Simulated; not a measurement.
A plane-wave DFT run (scalar-relativistic PAW potentials unless the input names others): input and command.

```yaml
crystal:
  lattice:
    - [4.5417768443, 0.0, 0.0]
    - [0.0, 4.5417768443, 0.0]
    - [0.0, 0.0, 4.5986913411]
  atoms:
    - { symbol: Cs, position: [0.0, 0.0, 0.0] }
    - { symbol: Cd, position: [0.5, 0.5, 0.5] }
    - { symbol: F, position: [0.0, 0.5, 0.5] }
    - { symbol: F, position: [0.5, 0.0, 0.5] }
    - { symbol: F, position: [0.5, 0.5, 0.0] }
basis:
  ecutwfc: 420
kpoints:
  mp_grid: { grid: [6, 6, 6] }
hamiltonian:
  xc: pbe
scf:
  max_iter: 80
output:
  forces: true
  eigenvalues: true
  stress: true
```

```bash
dft run input.yaml --threads 1 --pin off --max-ram 2560MiB --backend cpu --events-out ev --progress --plain --runs-dir out
```

**Question.** What will the program do with this input?

**Answer.** The program refuses it, because of no occupation method (scf.occupations: {"method": "gaussian", "width": 0.02} → not typed). With the sound run's settings it is accepted.

Abridged log:
```
Error: YAML parse error: `scf.occupations.method` is required: fixed only where the cell keeps a band gap throughout the run, explicit beside scf.occupations.values (under evaluate: without them), else a smearing such as fermi_dirac (scf.occupations.width is optional; its entry in the input reference gives the default)
```